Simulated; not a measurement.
A run of the program is set up as follows.

input.yaml

```yaml
crystal:
  lattice:
    - [3.8414080139, 0.0, 0.0]
    - [0.0, 3.86271575, 0.0]
    - [-1.8189421445, 0.0, 6.5289594201]
  atoms:
    - { symbol: Ta, position: [0.35046927, 0.0, 0.20868547] }
    - { symbol: Ta, position: [0.64953073, 0.0, 0.79131453] }
    - { symbol: O, position: [0.5, 0.0, 0.5] }
    - { symbol: O, position: [0.81023943, 0.0, 0.12937875] }
    - { symbol: O, position: [0.18976057, 0.0, 0.87062125] }
    - { symbol: O, position: [0.3378757, 0.5, 0.20167071] }
    - { symbol: O, position: [0.6621243, 0.5, 0.79832929] }
hamiltonian:
  xc: rpbe
  pseudopotentials: { kind: paw }
  dispersion: d3bj
kpoints:
  mp_grid: { grid: [7, 7, 4] }
scf:
  occupations: { method: fermi_dirac, width: 0.05 }
output:
  forces: true
  stress: true
  eigenvalues: true
relax:
  f_tol: 0.01
  max_steps: 40
  cell: { stress_tol: 0.05 }
```

Potentials or basis: built-in PAW.

Launch:

```sh
$ dft run input.yaml --threads 4 --pin off --max-ram 11264MiB --backend cpu --events-out ev --progress --plain --runs-dir out
```

Problem. Predict the relaxed volume.

Solution. 13.63 Å³/atom.

Problem. Predict the band gap on the k mesh.

Solution. 2.34 eV, indirect (least direct gap 2.87 eV).

Final structure:
```yaml
crystal:
  lattice:
    - [3.84425, 0.00000, -0.02631]
    - [0.00000, 3.85166, 0.00000]
    - [-1.86501, 0.00000, 6.45794]
  atoms:
    - { symbol: Ta, position: [0.35211, 0.00000, 0.20508] }
    - { symbol: Ta, position: [0.64789, 0.00000, 0.79492] }
    - { symbol: O, position: [0.50000, 0.00000, 0.50000] }
    - { symbol: O, position: [0.81560, 0.00000, 0.13229] }
    - { symbol: O, position: [0.18440, 0.00000, 0.86771] }
    - { symbol: O, position: [0.34550, 0.50000, 0.19434] }
    - { symbol: O, position: [0.65450, 0.50000, 0.80566] }
```

Caveat: odd divisions of the mesh miss points on the zone boundary, where band edges often lie, so the gap on the mesh can be too wide; the plane-wave basis is chosen anew once the cell has moved, so the energies of steps on either side of that aren't comparable; the pressure holds a Pulay correction of +0.6 GPa for the finite cutoff; spin-orbit coupling is left out, which moves the levels of the heavy elements; the PAW data sets come from PBE, with cores solved anew for the run's functional, which leaves a small shift of forces and pressure. As with any semilocal functional, this RPBE gap is likely too small.

Time and hardware: the RPBE+D3(BJ) cell relaxation behind this (7 atoms in its input) took 28 s of wall time on 4 threads of Arm Neoverse V1, with a peak memory of 0.51 GiB. The host was shared, so the time is rough. The program was a development build.
